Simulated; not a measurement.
**LDA, PBE, PBEsol and r²SCAN on MgO**

```
Mg O
1.0
     0.00000    2.13515    2.13515
     2.13515    0.00000    2.13515
     2.13515    2.13515    0.00000
Mg O
1 1
Direct
  0.00000 0.00000 0.00000
  0.50000 0.50000 0.50000
```

Atoms are numbered in the order listed.

Structure: COD 9006462, as refined from experiment and not relaxed. It was measured hot, at 1305 K.

One fixed cell is solved with several functionals by full-potential LAPW, scalar-relativistically. A positive pressure means that the functional wants a larger cell.

Numerical set-up: a Γ-centred 10×10×10 k mesh, Fermi–Dirac smearing of 0.01 eV, basis error target 0.5 meV/atom, no spin polarisation.

Problem. Order the settings by the pressure that they give at this fixed cell, lowest first.
A. PBEsol
B. PBE
C. r²SCAN
D. LDA

Solution. D (-11.39 GPa), C (-7.13 GPa), A (-5.70 GPa), B (-1.63 GPa).

```
setting  P (GPa)  gap over the k mesh and a high-symmetry path (eV)  lowest level at Γ above −25 eV, from the valence-band top or, without a gap, the Fermi level (eV)
    PBE    -1.63                                               4.35                                                                                             -17.04
    LDA   -11.39                                               4.27                                                                                             -16.79
 PBEsol    -5.70                                               4.25                                                                                             -16.99
 r²SCAN    -7.13                                               5.22                                                                                             -17.99
```

Timing: 4 timed runs behind this (inputs of 2 atoms) took 4.9 to 9.1 s of wall time each, on one thread (processor not recorded). The program was a development build.
